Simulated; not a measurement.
All numbers below come from DFT PBE, scalar-relativistic, plane waves, PAW. All cells share a 420 eV cutoff and Γ-centred k meshes spaced at most about 0.3 Å⁻¹ (about 0.25 or finer for metals, 2π included). No spin polarisation.

Temperature and zero-point effects are left out.

Two relaxed structures of HgTe:

A.

```
Hg Te
1.0
     4.69845    0.00000    0.00000
    -2.34923    4.06898    0.00000
     0.00000    0.00000    7.71288
Hg Te
2 2
Cartesian
  0.0000 2.7127 0.0008
  2.3492 1.3563 3.8572
  0.0000 2.7127 2.8915
  2.3492 1.3563 6.7480
```

B.

```
Hg Te
1.0
     4.73162    0.00000    0.00000
    -2.36581    4.09771    0.00000
     0.00000    0.00000   10.42061
Hg Te
3 3
Direct
  0.68384 0.68384 0.00000
  0.31616 0.00000 0.66667
  0.00000 0.31616 0.33333
  0.51222 0.51222 0.50000
  0.48778 0.00000 0.16667
  0.00000 0.48778 0.83333
```

Question: Which form is favoured at zero pressure, and by what margin per atom?

Answer: A is lower, by 48 meV/atom. A has the wurtzite type, space group P6_3mc (No. 186), 36.9 Å³/atom and no gap on its mesh; B has the cinnabar type, space group P3_221 (No. 154), 33.7 Å³/atom and a gap of 0.62 eV. Counting Te atoms around Hg (those within 1.25 times the shortest such distance or 1.15 times the sum of covalent radii; a plus sign parts nearer from farther groups), A has Hg 4 and B has Hg 2+2. The lower one is the more open, so pressure narrows the difference. Origin: A, invented; B, reached from a Materials Project cell, among other starts. The lowest form computed isn't among them: it has the zinc blende type, space group F-43m (No. 216), 36.8 Å³/atom, is reached from a cell as deposited in COD and lies 8 meV/atom below the best shown.

Spin–orbit coupling, which can matter for Hg and Te, is left out. Kohn–Sham gaps at this level usually fall short of measured ones. The missing spin–orbit coupling can work the other way here. Cells relaxed within their symmetry can be saddle points. Some candidate types were left out of the draw beforehand, so a known form may be missing.

The favoured form of the pair is not the ground state: zinc blende lies lower still, in line with the known ambient phase of HgTe. Its lead over wurtzite is only 8 meV/atom because both are tetrahedral networks that differ in stacking, so nearest-neighbour bonding is almost unchanged. Going to cinnabar costs more, since it replaces four similar sp³-type bonds with two short bonds and two weaker contacts. Mercury tolerates this through its relativistically contracted 6s shell and 5d–6s mixing, which favour linear bonding, but the more covalent bonding to tellurium tips the balance towards the tetrahedral network, unlike in HgS. The chains of cinnabar pack more densely, which fits its known appearance under pressure.

The same low-lying Hg 6s level probably explains the missing gap in wurtzite, by bringing s-like states down to the Te 5p valence band; the changed bonding in cinnabar appears to separate them again. The energy and volume differences support the direction of the pressure effect, but don't by themselves fix a transition pressure.
